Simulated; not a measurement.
CuO: the effect of Hubbard term

Crystal: CuO.

```
Cu O
1.0
     1.99097   -2.15355    0.00000
     1.99097    2.15355    0.00000
     0.00000    0.00000    5.15593
Cu O
2 2
Direct
  0.50000 0.00000 0.00000
  0.00000 0.50000 0.50000
  0.50000 0.50000 0.25000
  0.50000 0.50000 0.75000
```

Measurements of this composition are mostly on another form, of space group No. 15.

Alike in all runs:

```yaml
Program: an electronic-structure code
Task: projected density of states
Functional: PBE
Potentials_or_basis: built-in PAW
Cutoff: "420 eV (not typed: the program's choice for these potentials)"
k_mesh: 9 × 9 × 5
Occupations: fermi-dirac, width 0.05 eV
Spin: no spin polarisation
Hubbard_projectors: ortho-atomic (the default)
Double_counting: fll (the default)
```

```tsv
Hubbard term	pressure (GPa)
none	1.4
Cu d U = 1 eV	1.9
Cu d U = 2 eV	2.4
Cu d U = 3 eV	2.9
Cu d U = 4 eV	?
Cu d U = 5 eV	4.1
Cu d U = 6 eV	4.7
Cu d U = 8 eV	6.2
```

Problem. What does the run with Hubbard term Cu d U = 4 eV give?

Solution. Pressure 3.5 GPa.

Worked out: A parabola through the other rows of the pressure, of slope 0.594 GPa per eV there, gives 3.5 GPa, against the run's 3.5.

Caveats: the run has no spin polarisation; U without spin polarisation on a metal has little footing (some runs); semilocal functionals often make such compounds metallic where correlation or magnetic order opens a gap, which also shifts bond lengths (some runs).

Timing: 8 timed runs behind this (inputs of 4 atoms) took 12 to 15 s of wall time each (median 14 s), on 2 threads of Arm Neoverse V1. Launch command: `dft run input.yaml --threads 2 --pin off --max-ram 5632MiB --backend cpu --events-out ev --progress --plain --runs-dir out`. The hosts were shared with other jobs. The program was a development build.
